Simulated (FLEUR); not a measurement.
# TaRu (Pm-3m) in FLEUR: notebook

One crystal, TaRu, is run at these levels: PBEsol; tasks: single point.

Everything below comes from runs of FLEUR MaX-R8.1 (later development tree). Logs are shortened: lines on timing, memory, paths and dates and some standing lists are left out, and cuts for length are marked.

### 1 The structure

Symmetry: Pm-3m, No. 221, cubic system. The conventional cell has a = 3.133 Å, b = 3.133 Å, c = 3.133 Å, α = 90.00°, β = 90.00°, γ = 90.00°. Ta (site symmetry m-3m) is surrounded by 8 Ru at 2.71 Å. Ru (site symmetry m-3m) has 8 Ta at 2.71 Å as nearest neighbours.

### 2 Single point, PBEsol

Input file inp.xml:

```xml
<?xml version="1.0" encoding="UTF-8" standalone="no"?>
<fleurInput fleurInputVersion="0.39">
   <comment>
      TaRu                                                                                                
   </comment>
   <calculationSetup>
      <cutoffs Kmax="4.52" Gmax="14.0" GmaxXC="14.0" numbands="0"/>
      <scfLoop itmax="60" minDistance="0.00001" maxIterBroyd="15" imix="Anderson" alpha="0.05" precondParam="0.0" spinf="2.0" sdNocoIR="T"/>
      <coreElectrons ctail="T" frcor="F" kcrel="0" coretail_lmax="0"/>
      <xcFunctional name="PBEs" relativisticCorrections="F"/>
      <magnetism jspins="1"/>
      <soc l_soc="F" theta="0.0" phi="0.0" spav="F"/>
      <expertModes spex="0" secvar="F"/>
      <geometryOptimization l_f="F" forcealpha="1.0" forcemix="BFGS" epsdisp="0.00001" epsforce="0.00001"/>
      <ldaU l_linMix="F" mixParam="0.05" spinf="1.0"/>
   </calculationSetup>
   <cell>
      <bzIntegration valenceElectrons="43.0" mode="hist" fermiSmearingEnergy="0.00183747">
         <kPointListSelection listName="default-1"/>
         <!-- k-points included here -->
         <xi:include xmlns:xi="http://www.w3.org/2001/XInclude" href="kpts.xml"> </xi:include>
      </bzIntegration>
      <!-- symmetry operations included here -->
      <xi:include xmlns:xi="http://www.w3.org/2001/XInclude" href="sym.xml"> </xi:include>
      <bulkLattice scale="1.0">
         <bravaisMatrix>
            <row-1>    5.9204601953872880     0.0000000000000000     0.0000000000000000</row-1>
            <row-2>    0.0000000000000000     5.9204601953872880     0.0000000000000000</row-2>
            <row-3>    0.0000000000000000     0.0000000000000000     5.9204601953872880</row-3>
         </bravaisMatrix>
      </bulkLattice>
   </cell>
   <atomSpecies>
      <species name="Tantalum (Ta)" element="Ta" atomicNumber="73">
         <mtSphere radius="2.27" gridPoints="803" logIncrement="0.017"/>
         <atomicCutoffs lmax="10" lnonsphr="10"/>
         <electronConfig flipSpins="F">
            <coreConfig>(1s1/2) (2s1/2) (2p1/2) (2p3/2) (3s1/2) (3p1/2) (3p3/2) (4s1/2) (3d3/2) (3d5/2) (4p1/2) (4p3/2) (4d3/2) (4d5/2)</coreConfig>
            <valenceConfig>(5s1/2) (5p1/2) (5p3/2) (6s1/2) (4f5/2) (4f7/2) (5d3/2) (5d5/2)</valenceConfig>
            <stateOccupation state="(5d3/2)" spinUp="0.600000" spinDown="0.600000"/>
            <stateOccupation state="(5d5/2)" spinUp="0.900000" spinDown="0.900000"/>
         </electronConfig>
         <energyParameters s="6" p="6" d="5" f="4"/>
         <lo type="SCLO" l="0" n="5" eDeriv="0"/>
         <lo type="SCLO" l="1" n="5" eDeriv="0"/>
         <lo type="SCLO" l="2" n="5" eDeriv="2"/>
         <lo type="SCLO" l="3" n="4" eDeriv="2"/>
      </species>
      <species name="Ruthenium (Ru)" element="Ru" atomicNumber="44">
         <mtSphere radius="2.17" gridPoints="767" logIncrement="0.017"/>
         <atomicCutoffs lmax="9" lnonsphr="9"/>
         <electronConfig flipSpins="F">
            <coreConfig>(1s1/2) (2s1/2) (2p1/2) (2p3/2) (3s1/2) (3p1/2) (3p3/2) (3d3/2) (3d5/2)</coreConfig>
            <valenceConfig>(4s1/2) (4p1/2) (4p3/2) (5s1/2) (4d3/2) (4d5/2)</valenceConfig>
            <stateOccupation state="(5s1/2)" spinUp="0.500000" spinDown="0.500000"/>
            <stateOccupation state="(4d3/2)" spinUp="1.400000" spinDown="1.400000"/>
            <stateOccupation state="(4d5/2)" spinUp="2.100000" spinDown="2.100000"/>
         </electronConfig>
         <energyParameters s="5" p="5" d="4" f="4"/>
         <lo type="SCLO" l="0" n="4" eDeriv="0"/>
         <lo type="SCLO" l="1" n="4" eDeriv="0"/>
         <lo type="SCLO" l="1" n="4" eDeriv="1"/>
         <lo type="SCLO" l="2" n="4" eDeriv="2"/>
         <lo type="SCLO" l="3" n="4" eDeriv="2"/>
      </species>
   </atomSpecies>
   <atomGroups>
      <atomGroup species="Tantalum (Ta)">
         <relPos label="                   1">1.000/2.000 1.000/2.000 1.000/2.000</relPos>
         <force calculate="T" relaxXYZ="TTT"/>
      </atomGroup>
      <atomGroup species="Ruthenium (Ru)">
         <relPos label="                   2">.0000000000 .0000000000 .0000000000</relPos>
         <force calculate="T" relaxXYZ="TTT"/>
      </atomGroup>
   </atomGroups>
   <output dos="F" band="F" slice="F">
      <checks vchk="F" cdinf="F"/>
      <bandDOS minEnergy="-.5*Htr" maxEnergy="0.5*Htr" sigma="0.015" storeEVData="T"/>
      <vacuumDOS vacdos="F" integ="F" star="F" nstars="0" locx1="0.0" locy1="0.0" locx2="0.0" locy2="0.0" nstm="0" tworkf="0.0"/>
      <unfoldingBand unfoldBand="F" supercellX="1" supercellY="1" supercellZ="1"/>
      <plotting iplot="0" polar="F">
         <plot TwoD="T" vec1="  1.0  0.0  0.0" vec2="  0.0  1.0  0.0" vec3="  0.0  0.0  1.0" zero="  0.0  0.0  0.0" file="plot"/>
      </plotting>
      <chargeDensitySlicing numkpt="0" minEigenval="0.0" maxEigenval="0.0" nnne="0" pallst="F"/>
      <specialOutput eonly="F"/>
      <moessbauerParams electricFieldGradient="T" isomerShift="T" coreHyperfine="T" valenceHyperfine="T"/>
      <magneticCircularDichroism mcd="F" energyLo="-10.0" energyUp="0.0"/>
   </output>
  <!-- We include the file relax.xml here to enable relaxations (see documentation) -->
  <xi:include xmlns:xi="http://www.w3.org/2001/XInclude" href="relax.xml"> <xi:fallback/> </xi:include>
</fleurInput>
```

Input file crystal.txt:

```
TaRu
&input cartesian=F /
3.1329726135  0.0000000000  0.0000000000
0.0000000000  3.1329726135  0.0000000000
0.0000000000  0.0000000000  3.1329726135
1.8897261246
1.0 1.0 1.0

2
73 0.5000000000  0.5000000000  0.5000000000
44 0.0000000000  0.0000000000  0.0000000000

&kpt div1=8 div2=8 div3=8 gamma=T /
```

Potentials or basis: all-electron, FLAPW.

Launch:

```sh
$ inpgen -f crystal.txt -profile fastHighL
$ # inp.xml edited to the form shown
$ fleur_MPI
```

Standard output:

```text
Welcome to FLEUR        (www.flapw.de)
      MaX-Release 8.1          (www.max-centre.eu)

 ========== k-point set info ==========
 Selected k-point list: default-1
 k-point list type: mesh
 8 x 8 x 8
 Number of k points: 35

 ------------Calculation Setup---------------------------
 Number of MPI-tasks      :            1
 Number of PE/node        :            1
 Number of OMP-threads    :            1
 Most efficient MPI parallelization for:
           1           5           7          35
 Additional eigenvalue parallelization possible
 Number of basis functions:          411
 Approximate size of matrices (H+S) per k-point:         0.003 GB
 --------------------------------------------------------
 Iteration:     1   Distance:      22.00313644 me/bohr^3
 Iteration:     2   Distance:      16.91777976 me/bohr^3
 Iteration:     3   Distance:       9.49961479 me/bohr^3
 Iteration:     4   Distance:       5.94347668 me/bohr^3
 Iteration:     5   Distance:       4.78396131 me/bohr^3
 Iteration:     6   Distance:       1.56605248 me/bohr^3
 Iteration:     7   Distance:       2.49712831 me/bohr^3
 Iteration:     8   Distance:       0.34005555 me/bohr^3
 Iteration:     9   Distance:       0.28416889 me/bohr^3
 Iteration:    10   Distance:       0.06281948 me/bohr^3
 Iteration:    11   Distance:       0.02651101 me/bohr^3
 Iteration:    12   Distance:       0.00761562 me/bohr^3
 Iteration:    13   Distance:       0.00215450 me/bohr^3
 Iteration:    14   Distance:       0.00033940 me/bohr^3
 Iteration:    15   Distance:       0.00003367 me/bohr^3
 Iteration:    16   Distance:       0.00002864 me/bohr^3
 Iteration:    17   Distance:       0.00001591 me/bohr^3
 Iteration:    18   Distance:       0.00001215 me/bohr^3
 Iteration:    19   Distance:       0.00000219 me/bohr^3

 ********************************************************************
 Run finished successfully
 Stop message:
   all done
 ********************************************************************
```

It took 29 s on 1 thread of Intel Xeon 6975P-C (Granite Rapids), shared host; peak memory 0.07 GiB.

What came out:

- Free energy: -548338.6084 eV
- Band gap on the k mesh: none (metal or under the smearing width)
- Valence electrons inside the program's atomic spheres: Ta 24.08; Ru 13.63 (radii Ta 2.27, Ru 2.17 bohr)

Levels at points of the mesh, in eV from the Fermi level:
```csv
k point,band 19,band 20,band 21,band 22,band 23,band 24,band 25,band 26
"(0.00, 0.00, 0.00)",-2.50,-2.50,-2.50,1.03,1.03,4.28,4.28,4.28
"(0.00, 0.00, 0.50)",-2.56,-2.48,-2.48,-1.46,-0.07,-0.07,0.89,2.37
"(0.00, 0.50, 0.50)",-4.30,-0.37,0.10,0.61,0.61,1.69,4.29,4.59
"(0.50, 0.50, 0.50)",-3.12,-3.12,-3.12,-0.28,-0.28,4.49,4.49,7.26
```

Core levels (eV from the Fermi level):
```tsv
atom	levels
1 Ta	1s1/2 -67250.5, 2s1/2 -11543.5, 2p1/2 -11031.9, 2p3/2 -9762.3, 3s1/2 -2640.8, 3p1/2 -2413.5, 3p3/2 -2140.2, 4s1/2 -534.6, 3d3/2 -1756.6, 3d5/2 -1697.0, 4p1/2 -441.0, 4p3/2 -378.0, 4d3/2 -224.2, 4d5/2 -212.6
2 Ru	1s1/2 -21910.2, 2s1/2 -3147.4, 2p1/2 -2908.5, 2p3/2 -2777.7, 3s1/2 -551.6, 3p1/2 -458.9, 3p3/2 -436.7, 3d3/2 -272.6, 3d5/2 -268.3
```

Spin-orbit coupling is left out, which matters for the levels of Ta.

### 3 Single point, PBEsol

This run uses another cell than the first one, of 14.57 Å³/atom, 0.947 times its volume.

inp.xml: that of step 2 with these lines changed.

```diff
@@ -26,5 +26,5 @@
          <bravaisMatrix>
-            <row-1>    5.9204601953872880     0.0000000000000000     0.0000000000000000</row-1>
-            <row-2>    0.0000000000000000     5.9204601953872880     0.0000000000000000</row-2>
-            <row-3>    0.0000000000000000     0.0000000000000000     5.9204601953872880</row-3>
+            <row-1>    5.8147150052198038     0.0000000000000000     0.0000000000000000</row-1>
+            <row-2>    0.0000000000000000     5.8147150052198038     0.0000000000000000</row-2>
+            <row-3>    0.0000000000000000     0.0000000000000000     5.8147150052198038</row-3>
          </bravaisMatrix>
@@ -34,3 +34,3 @@
       <species name="Tantalum (Ta)" element="Ta" atomicNumber="73">
-         <mtSphere radius="2.27" gridPoints="803" logIncrement="0.017"/>
+         <mtSphere radius="2.27" gridPoints="791" logIncrement="0.017"/>
          <atomicCutoffs lmax="10" lnonsphr="10"/>
@@ -49,3 +49,3 @@
       <species name="Ruthenium (Ru)" element="Ru" atomicNumber="44">
-         <mtSphere radius="2.17" gridPoints="767" logIncrement="0.017"/>
+         <mtSphere radius="2.17" gridPoints="753" logIncrement="0.017"/>
          <atomicCutoffs lmax="9" lnonsphr="9"/>
```

Input file crystal.txt:

```
TaRu
&input cartesian=F /
3.0770146687  0.0000000000  0.0000000000
0.0000000000  3.0770146687  0.0000000000
0.0000000000  0.0000000000  3.0770146687
1.8897261246
1.0 1.0 1.0

2
73 0.5000000000  0.5000000000  0.5000000000
44 0.0000000000  0.0000000000  0.0000000000

&kpt div1=8 div2=8 div3=8 gamma=T /
```

Potentials or basis: all-electron, FLAPW.

Launch:

```sh
$ inpgen -f crystal.txt -profile fastHighL
$ # inp.xml edited to the form shown
$ fleur_MPI
```

Run time: 26 s. Hardware: 1 thread of Intel Xeon 6975P-C (Granite Rapids), shared host; peak memory 0.07 GiB.

It converged, with:

```yaml
Free_energy: -548338.5032 eV
Band_gap_on_the_k_mesh: none (metal or under the smearing width)
Valence_electrons_inside_the_program's_atomic_spheres: Ta 24.18; Ru 13.70 (radii Ta 2.27, Ru 2.17 bohr)
```

Levels at points of the mesh, in eV from the Fermi level:
```
           k point  band 19  band 20  band 21  band 22  band 23  band 24
(0.00, 0.00, 0.00)    -2.70    -2.70    -2.70     1.07     1.07     4.59
(0.00, 0.00, 0.50)    -2.84    -2.65    -2.65    -1.57    -0.13    -0.13
(0.00, 0.50, 0.50)    -4.64    -0.39     0.13     0.76     0.76     1.78
(0.50, 0.50, 0.50)    -3.32    -3.32    -3.32    -0.29    -0.29     4.80
```

Core levels (eV from the Fermi level):
| atom | levels |
| --- | --- |
| 1 Ta | 1s1/2 -67250.4, 2s1/2 -11543.4, 2p1/2 -11031.7, 2p3/2 -9762.1, 3s1/2 -2640.7, 3p1/2 -2413.4, 3p3/2 -2140.1, 4s1/2 -534.5, 3d3/2 -1756.5, 3d5/2 -1696.9, 4p1/2 -440.9, 4p3/2 -377.9, 4d3/2 -224.1, 4d5/2 -212.5 |
| 2 Ru | 1s1/2 -21910.2, 2s1/2 -3147.4, 2p1/2 -2908.5, 2p3/2 -2777.7, 3s1/2 -551.7, 3p1/2 -459.0, 3p3/2 -436.8, 3d3/2 -272.7, 3d5/2 -268.3 |

The run has no spin-orbit coupling, so splittings on Ta are missing.
